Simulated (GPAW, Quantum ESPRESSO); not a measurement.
**InRh: 3 runs at one level of theory**

```
In Rh
1.0
     3.19600    0.00000    0.00000
     0.00000    3.19600    0.00000
     0.00000    0.00000    3.19600
In Rh
1 1
Direct
  0.50000 0.50000 0.50000
  0.00000 0.00000 0.00000
```

Alike in all runs: task band structure; functional PBEsol; k mesh 8 × 8 × 8; occupations fermi-dirac, width 0.05 eV; no spin polarisation; no spin-orbit coupling. Pressure is positive in compression and, in plane waves, holds the error of the finite cutoff.

```tsv
program and potentials	plane-wave cutoff (eV)	notes	pressure (GPa)
Quantum ESPRESSO, GBRV 1.5 PBEsol	762	14 valence electrons an atom on average	-1.81
Quantum ESPRESSO, PseudoDojo 0.4.1 SR PBEsol standard	1197	15 valence electrons an atom on average	-0.60
GPAW, PAW data sets generated for this functional	600	14 valence electrons an atom on average	-0.45
```

The pressure spans -1.81 (Quantum ESPRESSO, GBRV 1.5 PBEsol) to -0.45 GPa (GPAW, PAW data sets generated for this functional).

Differences between rows come from potentials, basis sets and numerical settings, since the functional is the same but for its coding. Runs on potential files found faulty are left out.

Wall-clock times with 2 atoms in the input: PBEsol band structure in Quantum ESPRESSO (2 runs), 48 to 49 s each on 2 MPI ranks. They ran on Arm Neoverse N1 or Arm Neoverse V2. The times give a sense of scale. The hosts were shared with other jobs, which can slow a run. The version of Quantum ESPRESSO was 7.5.
